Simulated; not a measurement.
Computed properties of CaHCl

```xyz
6
Lattice="3.8510 0.0000 0.0000 0.0000 3.8510 0.0000 0.0000 0.0000 6.8610" Properties=species:S:1:pos:R:3 pbc="T T T"
Ca    0.0000    1.9255    1.0017
Ca    1.9255    0.0000    5.8593
H     0.0000    0.0000    0.0000
H     1.9255    1.9255    0.0000
Cl    0.0000    1.9255    4.7684
Cl    1.9255    0.0000    2.0926
```

Atom numbers follow the list: Ca1, Ca2, H3, H4, Cl5, Cl6.

The geometry is COD entry 9009165, unchecked; take it as a test cell.

Methods: DFT, PBE, all-electron LAPW, scalar-relativistic; DFT, PBE, PAW with the program's default frozen-core files, scalar-relativistic.

For LAPW: a Γ-centred 7×7×4 k mesh, Fermi–Dirac smearing of 0.02 eV, basis error target 1 meV/atom, no spin polarisation. PAW takes a cutoff of 420 eV at this cell. The runs share mesh, smearing and spin set-up. Values come from LAPW unless marked.

* Largest force: 1.143 eV/Å on Ca1
* Band gap: 4.34 eV, direct at Z (0, 0, 0.5)
* Pressure at this cell: 4.01 GPa
* Volume per atom: 16.96 Å³

(1) Predict this quantity. Bader charges (from the PAW run).

(2) Predict this quantity. Stress xx, yy, zz (compression positive).

(3) Give the computed value. Löwdin charges (with 0.51 e of the cell spilling out of the atomic basis, so their sizes and signs hang on that basis).

Results:

(1) Ca1 +1.47, H3 -0.67, Cl5 -0.80 e.

(2) 3.10, 3.10, 5.82 GPa.

(3) Ca1 1.63, H3 -0.69, Cl5 -0.69 e.

Of two timed runs behind this (inputs of 6 atoms), the shorter needed 18 s of wall time and the longer 24 s, on 2 threads of Arm Neoverse V1. Launch command: `dft run input.yaml --threads 2 --pin off --max-ram 6144MiB --backend cpu --events-out ev --progress --plain --runs-dir out`. The hosts were shared, so the times are rough. The program was a development build.
